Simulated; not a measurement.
# Response of Hf2Cu to small distortions

```
Hf Cu
1.0
    -1.58475    1.58475    5.56665
     1.58475   -1.58475    5.56665
     1.58475    1.58475   -5.56665
Hf Cu
2 1
Direct
  0.34000 0.34000 0.00000
  0.66000 0.66000 0.00000
  0.00000 0.00000 0.00000
```

Atoms are numbered in the order listed.

The cell comes from COD entry 1524980, which wasn't checked; take it as a given geometry.

Spin polarisation is left out, and whether a magnetic state lies lower isn't shown here.

No spin–orbit coupling, which matters for the heavy atoms here.

These are results of DFT, PBEsol, PAW with the program's default frozen-core files, scalar-relativistic, not measurements.

Settings: a Γ-centred 16×16×16 k mesh, Fermi–Dirac smearing of 0.03 eV, cutoff 420 eV, no spin polarisation; the PAW files were made with PBE, and the program remakes their frozen cores for this functional.

The unchanged cell is at -3.08 GPa.

In a metal, stresses and small energies carry noise from the k mesh.

x, y and z are the Cartesian axes of the cell as listed; fractional coordinates follow a strain, and an engineering shear is twice the off-diagonal strain component.

Question: One change gave: energy change +1.3 meV/atom; stress change (xx, yy, zz, yz, xz, xy) 0.03, 0.03, 0.03, 0.87, 0.87, 0.52 GPa, compression positive; change of the force on Hf2 (-0.062, -0.062, -0.002) eV/Å. Which change was it?
A. equal xy, yz and zx engineering shear strains of -1 %
B. equal xy, yz and zx engineering shear strains of -2 %
C. equal xy, yz and zx engineering shear strains of +1 %
D. equal xy, yz and zx engineering shear strains of +2 %

Answer: A. For equal xy, yz and zx engineering shear strains of -2 %: energy change +5.2 meV/atom; stress change (xx, yy, zz, yz, xz, xy) 0.11, 0.11, 0.13, 1.77, 1.77, 1.07 GPa, compression positive; change of the force on Hf1 (0.123, 0.123, 0.009) eV/Å. For equal xy, yz and zx engineering shear strains of +1 %: energy change +1.2 meV/atom; stress change (xx, yy, zz, yz, xz, xy) 0.03, 0.03, 0.03, -0.84, -0.84, -0.49 GPa, compression positive; change of the force on Hf1 (-0.061, -0.061, 0.002) eV/Å. For equal xy, yz and zx engineering shear strains of +2 %: energy change +4.9 meV/atom; stress change (xx, yy, zz, yz, xz, xy) 0.10, 0.10, 0.13, -1.65, -1.65, -0.95 GPa, compression positive; change of the force on Hf1 (-0.120, -0.120, 0.009) eV/Å.

Time and hardware: 5 timed runs behind this (inputs of 3 atoms) took 1.8 to 3.9 min of wall time each (median 3.6 min), on one thread of Arm Neoverse V1. Launch command: `dft run input.yaml --threads 1 --pin off --max-ram 4096MiB --backend cpu --events-out ev --progress --plain --runs-dir out`. The hosts were shared with other jobs. The program was a development build.
